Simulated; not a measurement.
Input and command of a calculation (plane waves; scalar-relativistic PAW potentials unless the input names others):

```yaml
crystal:
  lattice:
    - [3.8476195613, 0.0, 0.0]
    - [0.0, 3.8476195613, 0.0]
    - [0.0, 0.0, 3.8476195613]
  atoms:
    - { symbol: Ca, position: [0.0, 0.0, 0.0] }
    - { symbol: Cd, position: [0.5, 0.5, 0.5] }
basis:
  ecutwfc: 420
kpoints:
  mp_grid: { grid: [12, 12, 12] }
hamiltonian:
  xc: pbe
scf:
  occupations: { method: gaussian, width: 0.1 }
  max_iter: 80
output:
  forces: true
  eigenvalues: true
  stress: true
accuracy: [1, 2]
```

```bash
dft run input.yaml --threads 1 --pin off --max-ram 1331MiB --backend cpu --events-out ev --progress --plain --runs-dir out
```

Task: What will the program do with this input?

Result: The program refuses it, because of a value of the wrong type (accuracy: not typed → [1, 2]). Without that key it is accepted.

Abridged log:
```
Error: YAML parse error: error: line 22 column 11: expected string scalar
  --> <input>:22:11
   |
20 |   eigenvalues: true
21 |   stress: true
22 | accuracy: [1, 2]
   |           ^ expected string scalar
```